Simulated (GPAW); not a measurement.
MnBr2:

```
Br Mn
1.0
     3.82000    0.00000    0.00000
    -1.91000    3.30822    0.00000
     0.00000    0.00000    6.19000
Br Mn
2 1
Direct
  0.66667 0.33333 0.75000
  0.33333 0.66667 0.25000
  0.00000 0.00000 0.00000
```

Base run:

```yaml
Program: GPAW 26.7.0
Functional: PBEsol
Potentials_or_basis: PAW data sets generated in the run's folder for this functional
Cutoff: 600 eV
Basis: pw
k_mesh: 8 × 8 × 5
Occupations: fermi-dirac, width 0.05 eV
Spin: collinear spin, ferromagnetic start
Starting_moments: "[0.0, 0.0, 4.0] μB"
```

Its results: band gap on the k mesh 1.34 eV, indirect (least direct gap 1.40 eV); pressure -1.2 GPa; net moment 5.00 μB per cell; site moments Br +0.10; Mn +4.31 μB; largest force 0.365 eV/Å.

Task: The run is repeated on the same cell with these changes: k mesh from 8 × 8 × 5 to 5 × 5 × 3. What comes out?

Result: Band gap on the k mesh 1.40 eV, indirect (least direct gap 1.46 eV); pressure -1.1 GPa; net moment 5.00 μB per cell; site moments Br +0.10; Mn +4.32 μB; largest force 0.365 eV/Å.

Caveats: the cell's inner coordinates are idealised or old, which leaves forces on the atoms; this functional lacks dispersion, which binds the layers, so the pressure and a relaxed spacing across them are unreliable; an odd mesh through Γ misses points on the zone boundary, where band edges often lie (some runs).

Wall times with 3 atoms in the input: PBEsol single point, 1.7 min; PBEsol band structure, 2.2 min. They ran on one thread of Arm Neoverse V2. This isn't a like-for-like benchmark. The hosts were shared with other jobs.
